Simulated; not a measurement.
**Self-consistent states of MnRh from different starts**

System: MnRh, a measured crystal structure (space group Pm-3m); the cell holds 2 atoms. Source: COD entry 1539007; it may be a high-temperature, high-pressure or metastable form.

```yaml
crystal:
  lattice:
    - [3.05100, 0.00000, 0.00000]
    - [0.00000, 3.05100, 0.00000]
    - [0.00000, 0.00000, 3.05100]
  atoms:
    - { symbol: Rh, position: [0.50000, 0.50000, 0.50000] }
    - { symbol: Mn, position: [0.00000, 0.00000, 0.00000] }
```

Atoms are numbered from 1 in the order listed.

All numbers below come from an electronic-structure code, DFT, PBE, PAW, plane waves, scalar-relativistic.

```json
{
  "Plane-wave cutoff": "420 eV",
  "k-point mesh": "8×8×8 (Γ-centred)",
  "Occupations": "Fermi–Dirac smearing, 0.1 eV",
  "Valence electrons": "32"
}
```

Moments by site are taken inside atomic spheres; the rest lies between them.

Launched as:
```sh
dft run input.yaml --threads 2 --pin off --max-ram 5120MiB --backend cpu --events-out ev --progress --plain --runs-dir out
```

Machine: 2 threads of Intel(R) Xeon(R) Platinum 8488C (Sapphire Rapids), on a shared host.

“Plain SCF” means no search for lower states. The default search lets the program follow hints of a lower state (another filling of open shells, a soft direction), where it sees any. The standard search can try other orders and fillings too, with no guarantee of the lowest state. With a search on, the program may also reshape the start on open shells.

State 1 (lowest found): ferromagnetic, site moments Rh1 0.56, Mn2 3.50 μB, total 4.15 μB per cell, no gap on the k-mesh. Reached from:
- spin on, no moments given (the program may seed its own), plain SCF: 19 iterations, 4.4 s
- the moments in brackets, standard search for lower states [Rh1 0.20, Mn2 0.90 μB]: 13 iterations, 4.1 s
- usual moments times 0.65, signs ++, plain SCF [Rh1 0.65, Mn2 2.93 μB]: 13 iterations, 2.4 s
- parallel moments scaled by 0.2, plain SCF [Rh1 0.20, Mn2 0.90 μB]: 16 iterations, 4.9 s
- the moments in brackets, symmetry off, plain SCF [Rh1 0.20, Mn2 0.90 μB]: 16 iterations, 28 s
- a moment on one site alone, plain SCF [Rh1 1.00 μB]: 21 iterations, 2.9 s
- opposed moments +-, plain SCF [Rh1 1.00, Mn2 -4.50 μB]: 16 iterations, 3.4 s
- parallel moments, default search for lower states [Rh1 1.00, Mn2 4.50 μB]: 11 iterations, 3.2 s
- opposed moments +-, default search for lower states [Rh1 1.00, Mn2 -4.50 μB]: 10 iterations, 3.6 s
- parallel moments, plain SCF [Rh1 1.00, Mn2 4.50 μB]: 12 iterations, 2.2 s

State 2, 614 meV/atom higher: non-magnetic (no spin polarisation), no gap on the k-mesh. Reached from:
- no spin polarisation: 6 iterations, 1.2 s

11 runs converged, to 2 different states. Switching spin polarisation off costs 614 meV/atom. These are lowest states among those tried, not proven ground states.
